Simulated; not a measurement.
# LaH3 (Fm-3m): reference runs

How does LaH3 come out in PBE? The cell is run as given and disturbed.

All numbers are computed with an electronic-structure code; they aren't measurements. Logs are shortened: lines on timing, memory, paths and dates and some standing lists are left out, and cuts for length are marked.

**1. The structure**

The structure is cubic, space group Fm-3m (No. 225). The conventional cell has a = 5.573 Å, b = 5.573 Å, c = 5.573 Å, α = 90.00°, β = 90.00°, γ = 90.00°. Around La (site symmetry m-3m) lie 8 H at 2.41 Å. Around H (site symmetry -43m) lie 4 La at 2.41 Å and 4 H at 2.41 Å. H (site symmetry m-3m) is surrounded by 8 H at 2.41 Å.

The cell comes from a database or a generator and needn't be the stable form of this composition.

**2. Single point, PBE**

input.yaml reads:

```yaml
crystal:
  lattice:
    - [0.0, 2.78647945, 2.78647945]
    - [2.78647945, 0.0, 2.78647945]
    - [2.78647945, 2.78647945, 0.0]
  atoms:
    - { symbol: La, position: [0.0, 0.0, 0.0] }
    - { symbol: H, position: [0.25, 0.25, 0.25] }
    - { symbol: H, position: [0.75, 0.75, 0.75] }
    - { symbol: H, position: [0.5, 0.5, 0.5] }
hamiltonian:
  xc: pbe
  pseudopotentials: { kind: paw }
kpoints:
  mp_grid: { grid: [8, 8, 8] }
scf:
  occupations: { method: fermi_dirac, width: 0.05 }
output:
  forces: true
  stress: true
  eigenvalues: true
```

Potentials or basis: built-in PAW.

Run with:

```sh
dft run input.yaml --threads 2 --pin off --max-ram 5120MiB --backend cpu --events-out ev --progress --plain --runs-dir out
```

Standard output:

```text
Warning: RAYON_NUM_THREADS=2 ignored (pool sized by the plan → 2); use --threads N
Engine: dft, aarch64-unknown-linux-gnu
Pseudopotentials: kind: paw
Pseudopotential: La, paw, valence charge 11, recommended cutoff 420 eV (normal), La.paw
Pseudopotential: H, paw, valence charge 1, recommended cutoff 420 eV (normal), H.paw
Functional definition: PBE
  parameter kappa = 0.804
  parameter beta = 0.06672455060314922
  exchange = pbe_x(kappa = kappa, mu = beta*pi^2/3)
  correlation = pbe_c(beta = beta)
Crystal: 4 atoms, lattice volume = 43.271 Å³
Basis set: ecut = 420 eV, 869 PW (Γ), exchange–correlation on 54×54×54 points (8 copies of the dense FFT grid, shifted against one another)
Bands: 11, of which v1, the nominal top of the filled ones, is band 7 counted from 1 (6 counted from 0)
Symmetry: 48 space group operations
Space group: Fm-3m (ITA 225), of the structure as read, at distance tolerance 3.5e-5 Å
k-points: 29 of 512
Non-local potential: La, projectors of the file, l = 0: 3, l = 1: 2, l = 2: 2, l = 3: 3
Non-local potential: H, projectors of the file, l = 0: 2, l = 1: 1
PAW form: soft (Blöchl's): semilocal exchange-correlation on the pseudo side does not see the compensation charge
PAW one-centre angular grid: La, 590 points (default); XC on 64 Gauss nodes
PAW one-centre angular grid: H, 110 points (default); XC on 64 Gauss nodes
Initial density: superposition of atomic densities (neutral atoms: chi_scale 0, normalization atom), corrected by the library's trained network
Initial wavefunctions: pseudopotential atomic-orbital guess
Functional: x = pbe(κ = 0.804, μ = 0.2195149727645171), c = pbe(β = 0.06672455060314922)
SCF iter   1: F=—  HF=-6299.992503 eV  |F-HF|=—  |Δ(HF+E_count)|=         —  Δρ=2.85e-3  dr2=2.48e-3  ethr=1.77e-3  ⟨swp⟩=3.8  Hψ=1488  notcnv=0
preconditioner: auto → none  [insulator: Δε(μ)=0.585 eV  Ē_g=11.865 eV  σ=0.050 eV  W_gap=0.91  n_scr=14 (ndim 8)  ℏωp=19.6 eV  f_vac=0.000  D(μ)=0.07/eV (n_scr^D=0)  ε∞_Penn≈3.7]
SCF iter   2: F=—  HF=-6299.992277 eV  |F-HF|=—  |Δ(HF+E_count)|=   2.26e-4  Δρ=1.09e-3  dr2=1.60e-4  ethr=1.77e-5  ⟨swp⟩=2.6  Hψ=724  notcnv=0
SCF iter   3: F=—  HF=-6299.992519 eV  |F-HF|=—  |Δ(HF+E_count)|=   2.42e-4  Δρ=3.63e-4  dr2=1.55e-5  ethr=1.14e-6  ⟨swp⟩=2.3  Hψ=475  notcnv=0
SCF iter   4: F=—  HF=-6299.992552 eV  |F-HF|=—  |Δ(HF+E_count)|=   3.22e-5  Δρ=5.79e-5  dr2=1.92e-6  ethr=1.11e-7  ⟨swp⟩=2.0  Hψ=502  notcnv=0
iter 5 did not close the SCF: its close was put off for the readings that it lacked (scf_convergence_deferred on its scf_iter line)
SCF iter   5: F=-6299.992551 eV  HF=-6299.992551 eV  |F-HF|=2.31e-8  |Δ(HF+E_count)|=   5.09e-7  Δρ=1.14e-5  dr2=2.05e-8  ethr=1.37e-8  ⟨swp⟩=2.1  Hψ=489  notcnv=0
SCF iter   6: F=-6299.992551 eV  HF=-6299.992551 eV  |F-HF|=8.29e-10  |Δ(HF+E_count)|=   2.77e-8  Δρ=1.75e-6  dr2=5.32e-10  ethr=1.46e-10  ⟨swp⟩=2.6  Hψ=1164  notcnv=0
the search or the solves at the SCF's close seem to have found levels that the self-consistency loop had missed (the run counts 1). By its estimate they hold under 1e-12 electrons; where the run keeps them, the occupations were computed again with them
SCF 1 converged in 6 iterations: F = -6299.992551 eV  dr2 = 5.32e-10
SCF converged after 6 iterations
Free energy (F): -6299.992551 eV
Harris-Foulkes:  -6299.992551 eV  (|F-HF|=8.29e-10)
Internal energy: -6299.991743 eV  (E = F + TS)
E sigma→0 (E₀):  -6299.992147 eV
Entropy (-TS):   -0.000808 eV (-0.202 meV/atom)
Fermi energy:    10.707695 eV
--- Per-component energies (eV) ---
  E_band       = -47.059561
  E_kinetic    = 231.921602
  E_local      = -327.988826  (includes V_loc(G=0)·N_el)
  E_nonlocal   = 100.459671
  E_hartree    = 98.981937
  E_xc         = -166.742362
  E_vxc        = -183.027895  (∫ρ·V_xc dr)
  E_paw        = -5418.615467  (= ΣΔE_a)
  E_vpaw       = -66.384808  (= ΣTr[D̂ρ^β])
  E_aug_tail   = -0.003425  (compensation charges beyond the density's cutoff)
  E_ewald      = -818.004873
  E_smearing   = -0.000808  (= −TS)
  E_closure    = -0.000000  (closes the sum)
  Σ components = -6299.992551   (vs F -6299.992551, Δ=0.00e0)
--- Forces (eV/Å), atoms counted from 1 ---
  atom   1  La    -0.00000000    -0.00000000     0.00000000
  atom   2  H     -0.00000000    -0.00000000     0.00000000
  atom   3  H     -0.00000000     0.00000000     0.00000000
  atom   4  H      0.00000000    -0.00000000    -0.00000000
  max |Σ_I F_I| component: 9.40e-19 eV/Å
--- Stress (GPa, compression-positive) ---
       -0.173351      -0.000000      -0.000000
        0.000000      -0.173351      -0.000000
       -0.000000       0.000000      -0.173351
  P = ⅓ Tr σ = -0.1734 GPa (-1.734 kbar)
--- Band table (eV; the first three rows and the last of 29) ---
  k-point 0: bands = ["-22.7765", "-6.0080", "-6.0080", "-6.0080", "2.5906", "7.5795", "10.9734", "10.9734", "10.9734", "10.9913", "11.7854"]
  k-point 1: bands = ["-22.7584", "-6.2017", "-6.0267", "-6.0267", "2.9696", "7.0992", "10.2163", "11.0721", "11.0721", "11.5697", "11.7675"]
  k-point 2: bands = ["-22.7142", "-6.6283", "-6.0711", "-6.0711", "3.8334", "6.4624", "9.2195", "11.1116", "11.1116", "11.7790", "11.7790"]
  k-point 28: bands = ["-22.6094", "-6.7492", "-6.7492", "-6.3907", "5.8745", "6.1865", "6.1865", "11.0568", "11.9022", "11.9022", "12.1695"]
```

Wall time 1.4 s (2 threads of Arm Neoverse V1, shared host); peak memory 0.3 GiB.

What came out:

| Item | Value |
| --- | --- |
| Free energy | -6299.9926 eV |
| Pressure | -0.2 GPa |
| Band gap on the k mesh | none (metal or under the smearing width) |

**3. Single point, PBE (atoms moved at random, drawn with an rms of 0.05 Å)**

input.yaml reads:

```yaml
crystal:
  lattice:
    - [0.0, 2.78647945, 2.78647945]
    - [2.78647945, 0.0, 2.78647945]
    - [2.78647945, 2.78647945, 0.0]
  atoms:
    - { symbol: La, position: [-0.004612, 0.002703, 0.005738] }
    - { symbol: H, position: [0.23309, 0.26293, 0.244728] }
    - { symbol: H, position: [0.738535, 0.76496, 0.754131] }
    - { symbol: H, position: [0.505797, 0.502436, 0.500803] }
hamiltonian:
  xc: pbe
  pseudopotentials: { kind: paw }
kpoints:
  mp_grid: { grid: [8, 8, 8] }
scf:
  occupations: { method: fermi_dirac, width: 0.05 }
output:
  forces: true
  stress: true
  eigenvalues: true
```

Potentials or basis: built-in PAW.

Run with:

```sh
dft run input.yaml --threads 2 --pin off --max-ram 5120MiB --backend cpu --events-out ev --progress --plain --runs-dir out
```

Standard output:

```text
Warning: RAYON_NUM_THREADS=2 ignored (pool sized by the plan → 2); use --threads N
[... 9 set-up lines as earlier in the session ...]
Crystal: 4 atoms, lattice volume = 43.271 Å³
Basis set: ecut = 420 eV, 869 PW (Γ), exchange–correlation on 54×54×54 points (8 copies of the dense FFT grid, shifted against one another)
Bands: 11, of which v1, the nominal top of the filled ones, is band 7 counted from 1 (6 counted from 0)
Symmetry: 1 space group operations
Space group: P1 (ITA 1), of the structure as read, at distance tolerance 3.5e-5 Å
k-points: 260 of 512 (time reversal used)
[... 2 set-up lines as earlier in the session ...]
[... 29 lines left out ...]
  E_xc         = -166.752216
  E_vxc        = -183.041104  (∫ρ·V_xc dr)
  E_paw        = -5418.614297  (= ΣΔE_a)
  E_vpaw       = -66.381978  (= ΣTr[D̂ρ^β])
  E_aug_tail   = -0.003465  (compensation charges beyond the density's cutoff)
  E_ewald      = -817.940336
  E_smearing   = -0.000810  (= −TS)
  E_closure    = 0.000000  (closes the sum)
  Σ components = -6299.982634   (vs F -6299.982634, Δ=0.00e0)
--- Forces (eV/Å), atoms counted from 1 ---
  atom   1  La     0.05888325    -0.18010928    -0.00909519
  atom   2  H      0.00141720     0.19579755     0.04358200
  atom   3  H     -0.09518189     0.06528230    -0.01961214
  atom   4  H      0.03488213    -0.08097177    -0.01487578
  max |Σ_I F_I| component: 1.20e-6 eV/Å
--- Stress (GPa, compression-positive) ---
       -0.100852       0.096556       0.214959
        0.096556      -0.145292       0.159031
        0.214959       0.159031      -0.084443
  P = ⅓ Tr σ = -0.1102 GPa (-1.102 kbar)
--- Band table (eV; the first three rows and the last of 260) ---
  k-point 0: bands = ["-22.7749", "-6.0088", "-6.0079", "-6.0045", "2.5900", "7.5700", "10.8634", "10.9794", "10.9807", "11.0958", "11.7863"]
  k-point 1: bands = ["-22.7568", "-6.2010", "-6.0265", "-6.0234", "2.9643", "7.1019", "10.1850", "11.0663", "11.0729", "11.5982", "11.7692"]
  k-point 2: bands = ["-22.7128", "-6.6252", "-6.0708", "-6.0679", "3.8151", "6.4806", "9.1936", "11.1024", "11.1107", "11.7809", "11.7819"]
  k-point 259: bands = ["-22.6482", "-7.1688", "-6.1338", "-6.1331", "4.6286", "6.5299", "8.4656", "10.8313", "10.8389", "11.8638", "11.8648"]
```

Wall time 6.4 s (2 threads of Arm Neoverse V1, shared host); peak memory 0.45 GiB.

What came out:

```yaml
Free_energy: -6299.9826 eV
Pressure: -0.1 GPa
Largest_force: 0.201 eV/Å
Band_gap_on_the_k_mesh: none (metal or under the smearing width)
```

Forces on the atoms (eV/Å):
```
La   0.059 -0.180 -0.009
H    0.001  0.196  0.044
H   -0.095  0.065 -0.020
H    0.035 -0.081 -0.015
```

Levels at points of the mesh, in eV from the Fermi level:
| k point | band 4 | band 5 | band 6 | band 7 | band 8 | band 9 | band 10 | band 11 |
| --- | --- | --- | --- | --- | --- | --- | --- | --- |
| (0.00, 0.00, 0.00) | -16.71 | -8.12 | -3.14 | 0.16 | 0.27 | 0.27 | 0.39 | 1.08 |
| (0.00, 0.00, -0.50) | -16.84 | -6.15 | -4.13 | -2.32 | 0.11 | 0.12 | 1.16 | 1.16 |
| (0.00, -0.50, 0.00) | -16.84 | -6.13 | -4.14 | -2.29 | 0.11 | 0.13 | 1.16 | 1.16 |
| (0.00, -0.50, -0.50) | -17.06 | -5.72 | -5.50 | -3.22 | 1.15 | 1.16 | 1.26 | 1.47 |
| (-0.50, 0.00, 0.00) | -16.84 | -6.15 | -4.13 | -2.31 | 0.11 | 0.12 | 1.16 | 1.16 |
| (-0.50, 0.00, -0.50) | -17.06 | -5.73 | -5.50 | -3.21 | 1.15 | 1.16 | 1.26 | 1.47 |
| (-0.50, -0.50, 0.00) | -17.06 | -5.71 | -5.50 | -3.22 | 1.15 | 1.15 | 1.26 | 1.47 |
| (-0.50, -0.50, -0.50) | -16.84 | -6.08 | -4.18 | -2.24 | 0.12 | 0.13 | 1.16 | 1.16 |
